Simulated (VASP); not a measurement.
Runs of VASP 6.6.1 on NbRu. The structure is tetragonal, space group P4/mmm (No. 123). The conventional cell has a = 3.000 Å, b = 3.000 Å, c = 3.380 Å, α = 90.00°, β = 90.00°, γ = 90.00°. Around Ru (site symmetry 4/mmm) lie 8 Nb at 2.71 Å and 4 Ru at 3.00 Å. Around Nb (site symmetry 4/mmm) lie 8 Ru at 2.71 Å and 4 Nb at 3.00 Å. 

```csv
task,spin,cell,cutoff (eV),pressure (GPa),relaxed volume (Å³/atom)
band structure,off,as given,520,-0.1,-
relaxation of cell and atoms,"SOC, no magnetisation",relaxed,600,0.0,15.21
band structure,"SOC, no magnetisation",as given,520,0.0,-
relaxation of cell and atoms,off,relaxed,600,0.0,(a)
```

Alike in all rows: level LDA; potentials or basis VASP PAW LDA potentials, release 64 (Ru_pv, Nb_sv); k mesh 7 × 7 × 6; smearing fermi-dirac 0.05 eV.

Estimate the missing entries.

(a) 15.20.

Run times: 4 timed runs behind this (inputs of 2 atoms) took 55 s to 8.9 min of wall time each, on one MPI rank of AMD EPYC 9R45 (Zen 5). The hosts were shared with other jobs.
